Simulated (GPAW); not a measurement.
Write an ASE script for GPAW 26.7.0 that does the following.

```yaml
Task: band structure
Functional: GLLB-SC
Potentials_or_basis: the program's PAW data sets (release 1.2.1) made for this functional
Cutoff: 600 eV
Basis: pw
k_mesh: 3 × 3 × 6
Occupations: fermi-dirac, width 0.05 eV
Spin: no spin polarisation
Maxiter: 150
Band_path: GXSYGZURTZ,YT,UX,SR
Band_points: 80
```

Crystal: As2Ru (Anduoite).

```
Ru As
1.0
     5.42790    0.00000    0.00000
     0.00000    6.18340    0.00000
     0.00000    0.00000    2.96850
Ru As
2 4
Direct
  0.50000 0.50000 0.50000
  0.00000 0.00000 0.00000
  0.33000 0.86660 0.50000
  0.67000 0.13340 0.50000
  0.17000 0.36660 0.00000
  0.83000 0.63340 0.00000
```

The input as run:

run.py

```python
from ase.dft.bandgap import bandgap
from ase.io import write
from ase.spacegroup import crystal
from gpaw import GPAW, PW

# Ru 2a
# As 4g
atoms = crystal(['Ru', 'As'],
                basis=[[0.5, 0.5, 0.5],
                       [0.33, 0.8666, 0.5]],
                spacegroup=58, setting=1,  # Pnnm
                cellpar=[5.4279, 6.1834, 2.9685, 90.0, 90.0, 90.0],
                primitive_cell=True)

calc = GPAW(mode=PW(600),
            xc='GLLBSC',
            kpts={'size': (3, 3, 6), 'gamma': True},
            occupations={'name': 'fermi-dirac', 'width': 0.05},
            nbands=46,
            convergence={'density': 1e-05, 'energy': 1e-05},
            maxiter=150,
            txt='gpaw.txt')
atoms.calc = calc
energy = atoms.get_potential_energy()
calc.write('gs.gpw')
write('result.traj', atoms)
print('Fermi level:', round(calc.get_fermi_level(), 4), 'eV')
print(f'Gap: {bandgap(calc)[0]:.4f} eV, direct: {bandgap(calc, direct=True)[0]:.4f} eV')

path = atoms.cell.bandpath('GXSYGZURTZ,YT,UX,SR', npoints=80, eps=1e-4)
bs_calc = calc.fixed_density(kpts=path, symmetry='off', nbands=68,
                             convergence={'bands': 'CBM+6.0', 'eigenstates': 1e-6}, txt='bands.txt')
bs = bs_calc.band_structure()
bs.write('bs.json')
print(f'Gap on the path: {bandgap(bs_calc)[0]:.4f} eV')

homo, lumo = bs_calc.get_homo_lumo()
response = calc.hamiltonian.xc.response
dxc_pot = response.calculate_discontinuity_potential(homo, lumo)
ks_gap, dxc = bs_calc.hamiltonian.xc.response.calculate_discontinuity(dxc_pot)
print(f'Kohn-Sham gap {ks_gap:.4f} eV, discontinuity {dxc:.4f} eV, gap {ks_gap + dxc:.4f} eV')
```

Potentials or basis: the program's PAW data sets (release 1.2.1) made for this functional, pw.

Launch:

```sh
$ OMP_NUM_THREADS=1 python run.py
```

Results of the run:

| Property | Result |
| --- | --- |
| Band gap on the k mesh with the derivative discontinuity | 0.60 eV |
| Band gap of the Kohn-Sham levels | 0.80 eV |
| Derivative discontinuity | 0.17 eV |

Caveat: the k mesh is coarse; the GLLB-SC gap is the Kohn-Sham gap of the path plus the derivative discontinuity; a model potential gives levels but no total energy; an odd mesh through Γ misses points on the zone boundary, where band edges often lie.

It took 3.8 min on 1 thread of Arm Neoverse V1, with other jobs on the host, peak memory 0.66 GiB.
